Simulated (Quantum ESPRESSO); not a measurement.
Runs of Quantum ESPRESSO 7.5 on AgAu. Symmetry: P-6m2, No. 187, hexagonal system. Conventional cell: a = 2.935 Å, b = 2.935 Å, c = 4.697 Å, α = 90.00°, β = 90.00°, γ = 120.00°. Au (site symmetry -6m2) is surrounded by 6 Ag at 2.90 Å and 6 Au at 2.94 Å. Around Ag (site symmetry -6m2) lie 6 Au at 2.90 Å and 6 Ag at 2.94 Å. The cell comes from a database or a generator and needn't be the stable form of this composition.

```csv
task,level,potentials or basis,cell,cutoff (eV),smearing,ASE optimiser,rVV10 parameter b,form of the LDA correlation,dispersion computed by,gap on the mesh (eV),pressure (GPa),relaxed volume (Å³/atom)
relaxation of cell and atoms,PBEsol+D3,GBRV 1.5 PBEsol,relaxed,762,fermi-dirac 0.05 eV,BFGS,-,-,-,none,-0.1,16.43
relaxation of cell and atoms,PBEsol+rVV10,GBRV 1.5 PBEsol,relaxed,762,fermi-dirac 0.05 eV,FIRE,6.3,-,-,none,0.1,16.20
relaxation of cell and atoms,PBEsol+D3(BJ),GBRV 1.5 PBEsol,relaxed,762,fermi-dirac 0.05 eV,BFGS,-,-,-,none,-0.1,16.34
phonons,LDA,JTH 2.0 LDA,relaxed,707,cold 0.272 eV,-,-,PW92,-,none,0.0,-
relaxation of cell and atoms,PBEsol,GBRV 1.5 PBEsol,relaxed,762,fermi-dirac 0.05 eV,BFGS,-,-,-,none,-0.1,(a)
relaxation of cell and atoms,PBEsol+D4,GBRV 1.5 PBEsol,relaxed,762,fermi-dirac 0.05 eV,BFGS,-,-,dftd4 4.3.1 through ASE,none,-0.1,16.44
band structure,PBEsol,GBRV 1.5 PBEsol,as given,762,fermi-dirac 0.05 eV,-,-,-,-,none,(b),-
phonons,PBEsol,PseudoDojo 0.4.1 SR PBEsol standard,relaxed,1116,methfessel-paxton 0.272 eV,-,-,-,-,none,-0.1,-
```

Alike in all rows: no spin polarisation; k mesh 10 × 10 × 6.

Estimate the missing entries.

(a) 16.83; (b) -5.2.

Caveats: pairwise dispersion overbinds metals, which lowers pressure and volume (some runs); the mesh is thin for the phonons of a metal (some runs); rVV10's parameter b was fitted to another functional (some runs).

A k mesh can miss the band edges, and the runs leave out spin-orbit coupling on Ag, Au.

A gap of «none» marks a metal or a gap under the smearing width.

Not every run made on this cell is shown here.

Run times: 8 timed runs behind this needed 41 s to 17 min of wall time each (median 2.1 min), on 1 to 2 threads or MPI ranks of various Arm Neoverse and Intel Xeon processors. For example: PBEsol band structure (2 atoms), 41 s on 2 MPI ranks; PBEsol+D3 cell relaxation (2 atoms), 1.8 min on 2 MPI ranks; PBEsol+D3(BJ) cell relaxation (2 atoms), 1.9 min on 2 MPI ranks; PBEsol+D4 cell relaxation (2 atoms), 2.1 min on 2 MPI ranks; LDA phonon run, 12 min on one thread; PBEsol phonon run, 17 min on one thread. This isn't a like-for-like benchmark. The hosts were shared with other jobs.
